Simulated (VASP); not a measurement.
# NbAgO3 (Cmcm) in VASP: a series of runs, part 2 of 2

VASP 6.6.1. The steps go on from the part before.

**3. Electric field gradients, PBE+D4**

Contents of INCAR:

```
ALGO = Fast
EDIFF = 1E-8
ENCUT = 520
GGA = PE
ISIF = 2
ISMEAR = -1
IVDW = 13
LASPH = True
LCHARG = False
LEFG = True
LREAL = Auto
LWAVE = False
NBANDS = 100
NELM = 80
PREC = Accurate
SIGMA = 0.02
```

Contents of KPOINTS:

```
k-points
0
Gamma
  4 4 3
```

Contents of POSCAR:

```
NbAgO3
1.0
    3.9695230000     -3.9975380000      0.0000000000
    3.9695230000      3.9975380000      0.0000000000
    0.0000000000      0.0000000000      8.0123200000
Nb Ag O
4 4 12
Direct
    0.5000000000      0.0000000000      0.0000000000
    0.0000000000      0.5000000000      0.0000000000
    0.5000000000      0.0000000000      0.5000000000
    0.0000000000      0.5000000000      0.5000000000
    0.0044330000      0.9955670000      0.7500000000
    0.9955670000      0.0044330000      0.2500000000
    0.5034630000      0.4965370000      0.7500000000
    0.4965370000      0.5034630000      0.2500000000
    0.7060970000      0.7060970000      0.0000000000
    0.7060970000      0.7060970000      0.5000000000
    0.2939030000      0.2939030000      0.0000000000
    0.2939030000      0.2939030000      0.5000000000
    0.7918720000      0.2081280000      0.9693030000
    0.2081280000      0.7918720000      0.0306970000
    0.7918720000      0.2081280000      0.5306970000
    0.2081280000      0.7918720000      0.4693030000
    0.4610540000      0.9771890000      0.7500000000
    0.9771890000      0.4610540000      0.2500000000
    0.5389460000      0.0228110000      0.2500000000
    0.0228110000      0.5389460000      0.7500000000
```

Potentials or basis: VASP PAW PBE potentials, release 64 (Nb_sv, Ag, O).

On the command line:

```bash
$ cat potpaw_PBE.64/Nb_sv/POTCAR potpaw_PBE.64/Ag/POTCAR potpaw_PBE.64/O/POTCAR > POTCAR
$ mpirun -np 1 vasp_std > vasp.out
```

OUTCAR:

```text
EDIFF = 1E-8
   ENCUT = 520
   GGA = PE
   ISIF = 2
   ISMEAR = -1
   IVDW = 13
   LASPH = True
   LREAL = Auto
   NELM = 80
   PREC = Accurate

 ion  position               nearest neighbor table
   1  0.500  0.000  0.000-  17 2.02  19 2.02  13 2.03  14 2.03   9 2.03  11 2.03
   2  0.000  0.500  0.000-  18 2.02  20 2.02  13 2.03  14 2.03   9 2.03  11 2.03
   3  0.500  0.000  0.500-  17 2.02  19 2.02  15 2.03  16 2.03  10 2.03  12 2.03
   4  0.000  0.500  0.500-  18 2.02  20 2.02  15 2.03  16 2.03  10 2.03  12 2.03
   5  0.004  0.996  0.750-  13 2.44  15 2.44  17 2.58  20 2.58  14 2.78  16 2.78
   6  0.996  0.004  0.250-  14 2.44  16 2.44  18 2.58  19 2.58  15 2.78  13 2.78
   7  0.503  0.497  0.750-   9 2.59  10 2.59  11 2.59  12 2.59  17 2.72  20 2.72
   8  0.497  0.503  0.250-   9 2.59  10 2.59  11 2.59  12 2.59  18 2.72  19 2.72
   9  0.706  0.706  0.000-   1 2.03   2 2.03   7 2.59   8 2.59
  10  0.706  0.706  0.500-   3 2.03   4 2.03   7 2.59   8 2.59
  11  0.294  0.294  0.000-   1 2.03   2 2.03   7 2.59   8 2.59
  12  0.294  0.294  0.500-   3 2.03   4 2.03   7 2.59   8 2.59
  13  0.792  0.208  0.969-   1 2.03   2 2.03   5 2.44   6 2.78
  14  0.208  0.792  0.031-   1 2.03   2 2.03   6 2.44   5 2.78
  15  0.792  0.208  0.531-   3 2.03   4 2.03   5 2.44   6 2.78
  16  0.208  0.792  0.469-   3 2.03   4 2.03   6 2.44   5 2.78
  17  0.461  0.977  0.750-   1 2.02   3 2.02   5 2.58   7 2.72
  18  0.977  0.461  0.250-   2 2.02   4 2.02   6 2.58   8 2.72
  19  0.539  0.023  0.250-   1 2.02   3 2.02   6 2.58   8 2.72
  20  0.023  0.539  0.750-   2 2.02   4 2.02   5 2.58   7 2.72

  LATTYP: Found a base centered orthorhombic cell.
 ALAT       =     7.9390460000
 B/A-ratio  =     1.0070575230
 C/A-ratio  =     1.0092295724

  Lattice vectors:

 A1 = (   3.9695230000,  -3.9975380000,   0.0000000000)
 A2 = (   3.9695230000,   3.9975380000,   0.0000000000)
 A3 = (   0.0000000000,   0.0000000000,   8.0123200000)

Analysis of symmetry for initial positions (statically):
[... 1616 lines left out ...]
     3.969523000  3.997538000  0.000000000     0.125959719  0.125076985  0.000000000
     0.000000000  0.000000000  8.012320000     0.000000000  0.000000000  0.124807796

 POSITION                                       TOTAL-FORCE (eV/Angst)
 -----------------------------------------------------------------------------------
      1.98476     -1.99877      0.00000         0.000000      0.000000     -0.000000
      1.98476      1.99877      0.00000         0.000000      0.000000     -0.000000
      1.98476     -1.99877      4.00616         0.000000      0.000000     -0.000000
      1.98476      1.99877      4.00616         0.000000      0.000000     -0.000000
      3.96952      3.96210      6.00924         0.000000      0.004587     -0.000000
      3.96952     -3.96210      2.00308         0.000000     -0.004587     -0.000000
[... 12 lines left out ...]
      2.22991     -2.06327      2.00308        -0.080979      0.072003     -0.000000
      2.22991      2.06327      6.00924        -0.080979     -0.072003     -0.000000
 -----------------------------------------------------------------------------------
    total drift:                                0.000000      0.000000      0.000000

  FREE ENERGIE OF THE ION-ELECTRON SYSTEM (eV)
  ---------------------------------------------------
  free  energy   TOTEN  =      -153.5529518918 eV

  energy  without entropy=     -153.5529518918  energy(sigma->0) =     -153.55295189

 Electric field gradients (V/A^2)
---------------------------------------------------------------------
 ion       V_xx      V_yy      V_zz      V_xy      V_xz      V_yz
---------------------------------------------------------------------
   1       2.975     6.141    -9.116    -1.072    -1.841     5.458
   2       2.975     6.141    -9.116     1.072     1.841     5.458
   3       2.975     6.141    -9.116    -1.072     1.841    -5.458
   4       2.975     6.141    -9.116     1.072    -1.841    -5.458
   5      48.772   -37.520   -11.252    -0.000     0.000    -0.000
   6      48.772   -37.520   -11.252    -0.000     0.000    -0.000
[... 12 lines left out ...]
  19      -2.925    -0.337     3.262    -3.320     0.000    -0.000
  20      -2.925    -0.337     3.262     3.320     0.000     0.000
---------------------------------------------------------------------

 Electric field gradients after diagonalization (V/A^2)
 (convention: |V_zz| > |V_xx| > |V_yy|)
----------------------------------------------------------------------
 ion       V_xx      V_yy      V_zz     asymmetry (V_yy - V_xx)/ V_zz
----------------------------------------------------------------------
   1       8.366     2.648   -11.014       0.519
   2       8.366     2.648   -11.014       0.519
   3       8.366     2.648   -11.014       0.519
   4       8.366     2.648   -11.014       0.519
   5     -37.520   -11.252    48.772       0.539
   6     -37.520   -11.252    48.772       0.539
[... 12 lines left out ...]
  19       3.262     1.933    -5.195       0.256
  20       3.262     1.933    -5.195       0.256
----------------------------------------------------------------------

           NMR quadrupolar parameters

 Cq : quadrupolar parameter    Cq=e*Q*V_zz/h
 eta: asymmetry parameters     (V_yy - V_xx)/ V_zz
 Q  : nuclear electric quadrupole moment in mb (millibarn)
----------------------------------------------------------------------
 ion       Cq(MHz)       eta       Q (mb)
----------------------------------------------------------------------
   1      -0.027       0.519       1.000
   2      -0.027       0.519       1.000
   3      -0.027       0.519       1.000
   4      -0.027       0.519       1.000
   5       0.118       0.539       1.000
   6       0.118       0.539       1.000
[... 12 lines left out ...]
  19      -0.013       0.256       1.000
  20      -0.013       0.256       1.000
----------------------------------------------------------------------
```

OSZICAR:

```text
N       E                     dE             d eps       ncg     rms          rms(c)
DAV:   1     0.183073023286E+04    0.18307E+04   -0.92227E+04  2816   0.171E+03
DAV:   2     0.132834537752E+02   -0.18174E+04   -0.17483E+04  3264   0.573E+02
DAV:   3    -0.173337157010E+03   -0.18662E+03   -0.18440E+03  4032   0.166E+02
[... 38 lines left out ...]
RMM:  42    -0.148386709721E+03   -0.55898E-08   -0.29669E-07  3242   0.175E-03    0.720E-04
RMM:  43    -0.148386709732E+03   -0.10416E-07   -0.22395E-07  2766   0.162E-03    0.668E-04
RMM:  44    -0.148386709740E+03   -0.85529E-08   -0.20303E-07  3224   0.172E-03    0.516E-04
RMM:  45    -0.148386709709E+03    0.31827E-07   -0.58688E-08  2547   0.148E-03    0.272E-04
RMM:  46    -0.148386709700E+03    0.85474E-08   -0.85109E-08  2631   0.165E-03
   1 F= -.15355295E+03 E0= -.15355295E+03  d E =-.244595E-11
```

It took 32 min on 1 thread of Intel Xeon Platinum 8488C (Sapphire Rapids), shared host; peak memory 0.47 GiB.

What came out:

| Property | Result |
| --- | --- |
| Free energy | -153.5530 eV |
| Pressure | -8.5 GPa |
| Largest force | 0.144 eV/Å |
| Band gap on the k mesh | 1.03 eV, direct |
| Dispersion energy per atom | -0.258 eV |

Forces on the atoms (eV/Å):
```
Nb   0.000  0.000  0.000
Nb   0.000  0.000  0.000
Nb   0.000  0.000  0.000
Nb   0.000  0.000  0.000
Ag   0.000  0.005  0.000
Ag   0.000 -0.005  0.000
Ag   0.000  0.012  0.000
Ag   0.000 -0.012  0.000
O    0.138  0.000  0.000
O    0.138  0.000  0.000
O   -0.138  0.000  0.000
O   -0.138  0.000  0.000
O    0.000  0.121  0.079
O    0.000 -0.121 -0.079
O    0.000  0.121 -0.079
O    0.000 -0.121  0.079
O    0.081 -0.072  0.000
O    0.081  0.072  0.000
O   -0.081  0.072  0.000
O   -0.081 -0.072  0.000
```

Levels at points of the mesh, in eV from the valence-band top:
```csv
k point,band 82,band 83,band 84,band 85,band 86,band 87
"(0.00, 0.00, 0.00)",-0.28,-0.23,-0.23,1.14,1.21,1.25
"(0.50, 0.00, 0.00)",-0.34,-0.32,-0.28,2.26,2.31,2.36
"(0.50, 0.50, 0.00)",-0.15,-0.04,0.00,1.03,1.09,2.94
```

Electric field gradients, principal values (V/Å²):
| atom | Vxx | Vyy | Vzz |
| --- | --- | --- | --- |
| 1 Nb | 2.648 | 8.366 | -11.014 |
| 2 Nb | 2.648 | 8.366 | -11.014 |
| 3 Nb | 2.648 | 8.366 | -11.014 |
| 4 Nb | 2.648 | 8.366 | -11.014 |
| 5 Ag | -11.252 | -37.520 | 48.772 |
| 6 Ag | -11.252 | -37.520 | 48.772 |
| 7 Ag | -15.180 | -21.973 | 37.154 |
| 8 Ag | -15.180 | -21.973 | 37.154 |
| 9 O | 1.124 | 4.159 | -5.282 |
| 10 O | 1.124 | 4.159 | -5.282 |
| 11 O | 1.124 | 4.159 | -5.282 |
| 12 O | 1.124 | 4.159 | -5.282 |
| 13 O | 3.491 | 6.287 | -9.777 |
| 14 O | 3.491 | 6.287 | -9.777 |
| 15 O | 3.491 | 6.287 | -9.777 |
| 16 O | 3.491 | 6.287 | -9.777 |
| 17 O | 1.933 | 3.262 | -5.195 |
| 18 O | 1.933 | 3.262 | -5.195 |
| 19 O | 1.933 | 3.262 | -5.195 |
| 20 O | 1.933 | 3.262 | -5.195 |

Caveat: an odd mesh through Γ misses points on the zone boundary, where band edges often lie.
